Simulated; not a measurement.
Clean, relaxed (111) surface of K, space group Fm-3m (No. 225) (top face towards +c; atoms held fixed, by place in the list: 1):

```yaml
crystal:
  lattice:
    - [4.65224, 0.00000, 0.00000]
    - [-2.32612, 4.02896, 0.00000]
    - [0.00000, 0.00000, 20.79854]
  atoms:
    - { symbol: K, position: [0.66667, 0.33333, 0.40868] }
    - { symbol: K, position: [0.33333, 0.66667, 0.59132] }
```

All numbers below come from DFT PBEsol, scalar-relativistic, plane waves, PAW. Plane waves to 420 eV, a k mesh through Γ of 6×6×1 on the computed 2-atom cell and Gaussian smearing (0.10 eV); no spin polarisation. The cell repeats along c with a dipole correction in the vacuum.

HF is adsorbed on the top face, one adsorbate per 18.7 Å², and relaxed from 3 starting sites (fractions of a and b). The adsorption energy is E(slab + adsorbate) − E(slab) − E(free adsorbate, spin-polarised where open-shell). Heights count from the highest slab atom after relaxation. Δφ is the top face's. Δp counts per cell along +c. Bonded neighbours lie within 1.25 times the sum of covalent radii (1.35 for H) and, on that scale, within 12 % of the closest. With the adsorbate the cell is lengthened along c to keep the vacuum.

```csv
start,ends at,E_ads (eV),height (Å),shortest contact,Δφ (eV),Δp (e·Å),whole?
"top (K) at (0.33, 0.67)","(0.05, 0.53), 1 bonded neighbour (K)",-0.28,2.38,F–K 2.65 Å,+0.66,-0.072,yes
"hollow (K-K-K) at (0.00, 0.00)","(0.97, 0.02), 3 bonded neighbours (K)",-0.30,0.96,F–K 2.85 Å,+0.41,-0.057,yes
"bridge (K-K) at (0.83, 0.67)","(0.71, 0.41), 3 bonded neighbours (K)",-0.50,0.43,F–K 2.72 Å,-0.52,+0.074,yes
```

Among the sites tried, the lowest end comes from the bridge (K-K) at (0.83, 0.67) start; other sites may lie lower.

Each end is the local minimum or symmetric point that its start leads to. This isn't the usual crystal structure of K. The slab is only 3.8 Å thick, so the energies aren't converged with thickness.

For at least one of the starts the bottom face's work function also shifts by over 0.1 eV: the slab is too thin to screen the adsorbate, so the work functions aren't converged with thickness.

Wall-clock times, where recorded: PBEsol cell relaxation, 3.1 s on one thread of Intel Xeon 6975P-C (Granite Rapids); PBEsol relaxation (5 runs, 2 to 4 atoms), 7.5 s to 8.1 min each on one thread (processor not recorded). Launch command of the longest: `dft run input.yaml --threads 1 --pin off --max-ram 3072MiB --backend cpu --events-out ev --progress --plain --runs-dir out`. The times give a sense of scale, and aren't a controlled comparison. Some hosts were shared with other jobs. The program was a development build.
